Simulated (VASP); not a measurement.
Input of a VASP 6.6.1 run:

File INCAR:

```
ALGO     = Normal         # electronic algorithm
EDIFF    = 1E-5           # SCF threshold, eV
ENCUT    = 350            # plane-wave cutoff, eV
GGA      = PS             # functional
ISIF     = 2              # what is computed and relaxed
ISMEAR   = 0              # smearing method
ISPIN    = 2              # spin polarisation
ISYM     = 0            
LASPH    = T              # aspherical terms in the spheres
LCHARG   = F              # write CHGCAR
LORBIT   = 11             # projections on sites
LREAL    = Auto         
LWAVE    = F              # write WAVECAR
MAGMOM   = 0 0 0 0 0 0 0 0 0 0 0 0.75 0.75 0.75 0 0 0 0 0 0.75 0 0 0 # initial moments
NELECT   = 91.0         
NELM     = 120            # most SCF steps
PREC     = Accurate       # precision mode
SIGMA    = 0.03           # smearing width, eV
```

File KPOINTS:

```
k-points
0
Gamma
  2 3 3
```

POSCAR

```
Si                                      
1.0
    0.0000000000      8.1555000000      8.1555000000
    5.4370000000      0.0000000000      5.4370000000
    5.4370000000      5.4370000000      0.0000000000
  Si            
    23
Direct
     0.9988644568196917    0.0014391753154177    0.5015369956374441
     0.9986868252762925    0.5000029894086657    0.0019600088089616
     0.0000260105860472    0.4981590471738072    0.5009812638449583
     0.3295015959813825    0.0000167494329164    0.0008067768532833
     0.3281206651984724    0.0014208618941822    0.5058562796567109
     0.3288787155704308    0.5036101292929285    0.0022956413510873
     0.3319312607703607    0.5002483184498751    0.5010233986768526
     0.6653767668820303    0.0052745565898838    0.0054637925808149
     0.6689580717198303    0.0030007153929532    0.4927922539234638
     0.6684577437439820    0.4939120254727055    0.0027041354402581
     0.6668523507054381    0.5003509501132005    0.5005318949842036
     0.0780923003325485    0.1212427474909649    0.1224676497945939
     0.0772846807069325    0.1191776817867637    0.6452534273289368
     0.0785597890804587    0.6385303570081797    0.1222160938342495
     0.0807788606520326    0.6261883057606593    0.6268245094187149
     0.4121305135648169    0.1264466098089826    0.1285351497160109
     0.4179494548400054    0.1236761407385754    0.6241992403120576
     0.4176653631701792    0.6235698286035817    0.1244689595496001
     0.4160863581506093    0.6253264632180020    0.6262101881316680
     0.7685669915000769    0.1171658970219881    0.1157546373521775
     0.7485702901010900    0.1232041377288230    0.6289986195064728
     0.7485285984071034    0.6289624614601381    0.1233880794342555
     0.7496673362401933    0.6267778508368163    0.6265120038632432
```

Potentials or basis: VASP PAW PBE potentials, release 64 (Si).

Launch:

```console
$ cat potpaw_PBE.64/Si/POTCAR > POTCAR
$ mpirun -np 1 vasp_std > vasp.out
```

Problem. Predict the largest force.

Solution. 0.442 eV/Å.

Problem. Estimate the band gap on the k mesh.

Solution. None (metal or under the smearing width).

Problem. Predict the net moment.

Solution. 0.06 μB per cell.

Forces on the atoms (eV/Å):
```
Si  -0.046  0.101 -0.080
Si  -0.046 -0.080  0.106
Si   0.221 -0.030 -0.022
Si  -0.111  0.098  0.105
Si   0.007  0.226 -0.059
Si  -0.001 -0.055  0.237
Si   0.020  0.001 -0.005
Si  -0.235  0.186  0.195
Si  -0.078  0.293  0.040
Si  -0.083  0.048  0.290
Si   0.021 -0.010 -0.012
Si   0.268 -0.006 -0.010
Si  -0.066 -0.433  0.054
Si  -0.061  0.051 -0.434
Si  -0.047  0.051  0.054
Si   0.220 -0.116 -0.114
Si   0.048 -0.219  0.084
Si   0.053  0.085 -0.221
Si  -0.064 -0.021 -0.019
Si  -0.110 -0.040 -0.049
Si   0.069 -0.158  0.036
Si   0.074  0.039 -0.168
Si  -0.054 -0.012 -0.007
```

Caveat: the cell is charged against a uniform background, so pressure and absolute levels hang on convention; the PAW data sets were made with another functional, which shifts forces and pressure a little; the cell was measured hot, at 618 K.

Cost: the PBEsol single point behind this (23 atoms in its input) needed 4.3 min (wall time) on one MPI rank of Intel Xeon 6975P-C (Granite Rapids). The host was shared with other jobs, which can slow a run.
